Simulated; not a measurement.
Si: from supercell energies to defect levels (Te on the Si site)

Method: DFT PBE, scalar-relativistic, plane waves, PAW. Run with 420 eV cutoff, 3×3×3 k-mesh, Gaussian smearing of 0.01 eV, collinear spin in charge +1 alone.

Host crystal, relaxed:

```xyz
2
Lattice="0.0000 2.7350 2.7350 2.7350 0.0000 2.7350 2.7350 2.7350 0.0000" Properties=species:S:1:pos:R:3 pbc="T T T"
Si    4.1026    4.1026    4.1026
Si    2.7350    2.7350    2.7350
```

The Te on the Si site was set at (0.750, 0.750, 0.750) of the host cell, in a supercell of 32 sites (655 Å³), relaxed at fixed cell in each charge q, from a start with the atoms near it displaced at random. The host's Kohn–Sham gap is 0.61 eV and its static dielectric constant 13.0 (mean). For each charge: the supercell's free energy over the neutral one with q electrons exchanged at the valence band top, F(q) − F(0) + qE_v; the image-charge term; and the term that aligns the potential far from the defect with the host's.

Spin-orbit coupling is left out, which matters for the bands and energies of heavy elements.

```
 q F(q) − F(0) + qE_v (eV) image charge (eV) alignment (eV)
+2                   -2.031              0.738           0.713
+1                   -1.081              0.184           0.422
 0                    0.000              0.000           0.000
```

Q: Add the terms and find the levels between neighbouring charges, ε(q/q′) = [A(q′) − A(q)]/(q − q′), with and without the two corrections.

A: A(q): -0.580 eV for +2, -0.475 eV for +1, 0.000 eV for 0.
```csv
level,corrected (eV over E_v),uncorrected (eV)
(+2/+1),0.11,0.95
(+1/0),0.47,1.08
```

As a check, a point charge in a simple cubic cell of this volume has q²αe²/(2εL) = 0.181 q² eV (e² = 14.40 eV Å, α = 2.837, L = 8.68 Å); the shape of the real cell can change it somewhat. The term grows as q², so it pushes donor levels down and acceptor levels up. The program doubts the alignment for q = +2, +1, so levels beside it are uncertain by about that term.

Q: Which of these charges is lowest with the Fermi level at the valence band top, at mid-gap and at the conduction band bottom?

A: The line A(q) + qE_F that lies lowest gives the charge: +2 at E_F = 0.00 eV, +1 at E_F = 0.30 eV, 0 at E_F = 0.61 eV. In charge +1, 0 the cell has partly filled levels, from a carrier spread over the host's bands, a defect level that the small cell broadens into a band, or a degenerate defect level, so the levels beside it are doubtful. Without the alignment that the program doubts, the level (+1/0) would lie at 0.90 eV, outside the gap, so these runs don't decide whether the defect changes charge there. Charges beyond those computed could lie lower near the band edges.

Q: The neutral defect forms at 1.89 eV with atoms taken from and returned to the elements. What are the formation energies at those three Fermi levels, and what share of sites would hold the defect at 1200 K with E_F at mid-gap, if the host still stood at that temperature?

A: E_f = E_f(0) + A(q) + qE_F = 1.31, 1.72, 1.89 eV. In the dilute limit the share is exp(−E_f/k_BT) = exp(−1.723/0.1034) = 5.8×10⁻⁸, leaving out degeneracy and vibrational entropy. Both elements stand at their elemental potentials, a limit that the host or competing compounds often put out of reach. The small cell and the narrow Kohn–Sham gap leave errors of tenths of an eV or more, which change the share by orders of magnitude.

Cost: 4 runs of about 46 core-minutes in all, on Intel Xeon Processor @ 2.10GHz (Emerald Rapids) (shared hosts).